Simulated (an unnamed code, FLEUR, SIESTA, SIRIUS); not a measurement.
**One calculation of BiTeBr, 4 ways**

```
Bi Te Br
1.0
     4.30963    0.00000    0.00000
    -2.15481    3.73224    0.00000
     0.00000    0.00000    6.80777
Bi Te Br
1 1 1
Direct
  0.00000 0.00000 0.00615
  0.33333 0.66667 0.26093
  0.66667 0.33333 0.73292
```

The cell is a database's computed one, not the measured one.

Alike in all runs: task band structure; functional LDA; k mesh 7 × 7 × 4; occupations fermi-dirac, width 0.05 eV; no spin polarisation; no spin-orbit coupling. LDA stands for any of its common fits. Pressure is positive in compression and, in plane waves, holds the error of the finite cutoff. Gaps are the smaller of the mesh's and the band path's.

```csv
program and potentials,plane-wave cutoff (eV),notes,band gap (eV),pressure (GPa),largest force (eV/Å)
"SIESTA, files PseudoDojo sr-lda-0.4.1-standard, DZP (energy shift 0.003 Ry; two zetas on semicore shells)",-,atomic basis,1.16,-1.50,0.278
"SIRIUS, all-electron FP-LAPW, apw+lo standard",-,-,1.11,-,0.180
"FLEUR, all-electron, FLAPW",-,-,1.10,-,-
"unnamed code, all-electron LAPW, scalar-relativistic",-,-,1.10,-2.24,0.178
```

Force on atom 1 (Bi), eV/Å:

| program and potentials | x | y | z |
| --- | --- | --- | --- |
| SIESTA, files PseudoDojo sr-lda-0.4.1-standard, DZP (energy shift 0.003 Ry; two zetas on semicore shells) | 0.000 | 0.000 | -0.278 |
| SIRIUS, all-electron FP-LAPW, apw+lo standard | 0.000 | 0.000 | 0.000 |
| unnamed code, all-electron LAPW, scalar-relativistic | 0.000 | 0.000 | 0.001 |

The band gap spans 1.10 (unnamed code, all-electron LAPW, scalar-relativistic) to 1.16 eV (SIESTA, files PseudoDojo sr-lda-0.4.1-standard, DZP (energy shift 0.003 Ry; two zetas on semicore shells)), with all-electron results at 1.10 to 1.11. The pressure spans -2.24 (unnamed code, all-electron LAPW, scalar-relativistic) to -1.50 GPa (SIESTA, files PseudoDojo sr-lda-0.4.1-standard, DZP (energy shift 0.003 Ry; two zetas on semicore shells)), with all-electron results at -2.24. Spin-orbit coupling, left out here, moves the band edges of heavy atoms. The paths' points differ, which is worth about 0.01 eV. Rows in atomic bases carry the error of their basis and grid, which can be large.

Differences between rows come from potentials, basis sets and numerical settings, since the functional is the same but for its coding. Runs on potential files found faulty are left out.

Wall time with 3 atoms in the input: LDA band structure in the unnamed code, 23 s on 2 threads. The hosts were shared with other jobs. The unnamed code was a development build.
